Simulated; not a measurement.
# YbMn2Sb2

The computed numbers are results of r²SCAN, scalar-relativistic (collinear spin) in a plane-wave PAW code at 500 eV, Γ-centred 8×8×4 mesh, 0.05 eV Gaussian smearing. The datasets are the program's generated set soft_2.

```yaml
crystal:
  lattice:
    - [4.50112, 0.00000, 0.00000]
    - [-2.25056, 3.89808, 0.00000]
    - [0.00000, 0.00000, 7.29713]
  atoms:
    - { symbol: Yb, position: [0.00000, 0.00000, 0.00000] }
    - { symbol: Mn, position: [0.33333, 0.66667, 0.62202] }
    - { symbol: Mn, position: [0.66667, 0.33333, 0.37798] }
    - { symbol: Sb, position: [0.33333, 0.66667, 0.24908] }
    - { symbol: Sb, position: [0.66667, 0.33333, 0.75092] }
```

The chain of runs began from a cell as deposited in COD, expanded in volume.

Magnetic state: antiferromagnetic, site spin moments Mn 4.21, -4.21 μB.

The cell has space group P-3m1 (read at 0.01 Å). In it the stress is -0.02, -0.02, -0.02, 0.00, 0.00, 0.00 GPa and the largest force component 0.000 eV/Å. Each change below starts from this cell, without further relaxation. Stress is in GPa, positive in compression, in the order xx, yy, zz, yz, xz, xy; energies are counted from the cell above and are free energies with the smearing's entropy, which match forces and stress in a metal.

Question: What happens when atom 4 (Sb) is moved by 0.02 Å along z?

Answer: The energy changes by 1.5 meV per cell, and the force on it along the shift is -0.151 eV/Å (−F/u = 7.55 eV/Å²). Stress: -0.01, -0.01, 0.17, 0.00, 0.00, 0.00.
```
atom  Fx (eV/Å)     Fy      Fz
 Yb1      0.000  0.000   0.027
 Mn2      0.000  0.000   0.074
 Mn3      0.000  0.000   0.029
 Sb4      0.000  0.000  -0.151
 Sb5      0.000  0.000   0.021
```
In a harmonic crystal the energy would rise by −½F·u = ½ × 7.55 × 0.02² eV = 1.5 meV, which matches.

Question: What stress follows from an engineering strain of 1 % in xx, atoms carried along?

Answer: -1.05, -0.28, -0.20, 0.15, 0.00, 0.00 GPa; the energy changes by 4.3 meV per cell.
```tsv
atom	Fx (eV/Å)	Fy	Fz
Yb1	0.000	0.000	0.000
Mn2	0.000	-0.041	0.032
Mn3	0.000	0.041	-0.032
Sb4	0.000	-0.027	0.002
Sb5	0.000	0.027	-0.002
```
The change of the stress over the strain gives a clamped-atom stiffness of about 103 GPa for this component, a secant value that lies under the elastic constant in tension and over it in compression, by several per cent for each per cent of strain.
In a harmonic crystal the energy would rise by V(½Cε² − σ₀ε), with σ₀ the stress of the unstrained cell, = 4.2 meV, which matches.

Without a U the 4f levels of Yb lie too near the Fermi level, so their share of the states there, and what hangs on it, is overstated. Scalar-relativistic only: spin–orbit splittings of the heavy atoms' levels are missing. The run wasn't fully tested for a lower electronic state. Site moments are of spin, integrated over atomic spheres. At this volume the filled and empty bands only touch, so this is a zero-gap semimetal rather than a metal, and a semilocal functional can cause such a touching.

The Mn spin moments of 4.21 μB fit high-spin divalent Mn with a nearly half-filled d shell, as expected from the charge balance with divalent Yb and Sb in its closed-shell anionic state. Covalent mixing with Sb p states probably accounts for much of the reduction from the ideal ionic moment.

When Sb moves along z, about half of the balancing force falls on the Mn directly above it, because the shift compresses that Mn–Sb bond head-on. The bonds to the other Mn sublattice lie mostly in the plane, so the same shift largely bends them, and their summed response is much weaker.

In-plane strain also produces a yz shear stress, a coupling that trigonal symmetry allows and a hexagonal crystal would forbid. The accompanying forces on Mn and Sb show that the strain drives internal displacements; letting these relax would lower the stiffness. With only one spin arrangement computed, the results don't establish antiferromagnetism as the ground state.

Run times: 3 timed runs behind this (inputs of 5 atoms) took 23 s to 1.8 min of wall time each, on 4 threads of Intel Xeon Platinum 8488C (Sapphire Rapids). Launch command: `dft run input.yaml --threads 4 --pin off --max-ram 7168MiB --backend cpu --events-out ev --progress --plain --runs-dir out`. The hosts were shared, so the times are rough. The program was a development build.
